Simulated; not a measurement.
## 39K fingerprints of the forms of K2TiSi3O9

All values are calculated (DFT, r2SCAN, plane waves and PAW, scalar-relativistic, 500 eV cutoff), not measured. Q(39K) = 60.30 mb, I = 3/2. The cells come from the Materials Project (computed, not necessarily observed phases), with the atoms as given. Calculated pressures reach 5 GPa in size and forces 0.4 eV/Å in them. Spin–orbit coupling is left out.

Task: Rank the structures by their largest 39K |C_Q|, smallest first.
A. R3, 30 atoms in the cell run; K sites: (1) 6 O at 2.78–3.02 Å; also 2 O at 3.35–3.39 Å. (2) 9 O at 2.84–3.36 Å.
B. P6_3/m, 30 atoms in the cell run; K site: 12 O at 2.85–3.46 Å

Result: A (2.46 MHz), B (3.99 MHz).

Of two timed runs behind this (inputs of 30 atoms), the shorter took 74 s of wall time and the longer 2.4 min, on one thread of Arm Neoverse V1 or Arm Neoverse V2. The hosts were shared with other jobs. The program was a development build.
